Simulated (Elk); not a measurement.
**FePt: near-edge spectrum at the Fe L3 edge**

```xyz
2
Lattice="2.7217 0.0000 0.0000 0.0000 2.7217 0.0000 0.0000 0.0000 3.7000" Properties=species:S:1:pos:R:3 pbc="T T T"
Fe    1.3608    1.3608    1.8500
Pt    0.0000    0.0000    0.0000
```

Atoms are numbered in the order listed.

The cell comes from COD entry 1540807, which wasn't checked; take it as a given geometry.

Runs of this kind can end on a higher state of the open shell or of the magnetic order, so this needn't be the ground state of the method.

The calculation used DFT, PBE, all-electron APW+lo, Dirac cores, scalar-relativistic bands with second-variational spin-orbit coupling (Elk 11.2.3 with local patches).

Sampling and basis: a Γ-centred 11×11×8 k mesh, Fermi–Dirac smearing of 0.272 eV, R·Kmax = 8 on the mean sphere radius, lmax = 10, spin-polarised from start moments Fe1 up, magnetisation along z, ending with a spin moment of 3.06 μB in the cell; no run of a second program bears this one out, and levels, gaps and moments can depend on Elk's basis and start; Elk's second-variational spin–orbit coupling lacks p1/2 local orbitals, so p splittings of heavy atoms come out low, by 10 to 20 %.

The Fe 2p shell is put among the bands by a local orbital, and Im ε is summed over dipole transitions between independent particles: no core hole and no many-body shifts, Lorentzian width 0.27 eV, then smoothed by a Gaussian of σ = 0.45 eV. The mean is that of the xx, yy and zz components. Energies count from the threshold (the core level to the lowest empty state), 687 eV on the Kohn–Sham scale; measured edges lie higher. Transitions from the deeper spin–orbit partner start 12.7 eV higher and lie outside the range shown. Heights depend on the basis, and the smearing of the occupations adds weight just under the threshold. Peak positions grow less certain, by 1 to 2 eV, past some 12 eV over an onset, and fine ripples come from the finite k mesh.

Intensity scaled to 100 at the maximum of the mean:

| E − threshold (eV) | mean | E ∥ x | E ∥ y | E ∥ z |
| --- | --- | --- | --- | --- |
| -1.4 | 5 | 5 | 5 | 5 |
| -0.7 | 13 | 13 | 13 | 13 |
| -0.1 | 34 | 34 | 34 | 36 |
| 0.6 | 74 | 70 | 70 | 81 |
| 1.2 | 100 | 97 | 97 | 106 |
| 1.9 | 80 | 80 | 80 | 80 |
| 2.6 | 45 | 46 | 46 | 44 |
| 3.2 | 27 | 27 | 27 | 26 |
| 3.9 | 19 | 19 | 19 | 19 |
| 4.6 | 14 | 15 | 15 | 14 |
| 5.2 | 12 | 12 | 12 | 12 |
| 5.9 | 11 | 11 | 11 | 12 |
| 6.5 | 11 | 11 | 11 | 12 |
| 7.2 | 11 | 11 | 11 | 11 |
| 7.9 | 10 | 10 | 10 | 10 |
| 8.5 | 9 | 10 | 10 | 8 |
| 9.2 | 10 | 11 | 11 | 8 |
| 9.8 | 11 | 11 | 11 | 9 |
| 10.5 | 11 | 12 | 12 | 10 |
| 11.2 | 13 | 13 | 13 | 12 |

Question: List the distinct peaks of the mean spectrum (prominence of 5 units or more within this range), on the full energy grid.

Answer: 1.2 eV (100).

The Elk run behind this (2 atoms in its input) needed 17 min on one thread of Arm Neoverse V1. The command was `OMP_NUM_THREADS=1 elk`. The host was shared with other jobs, which can slow a run.
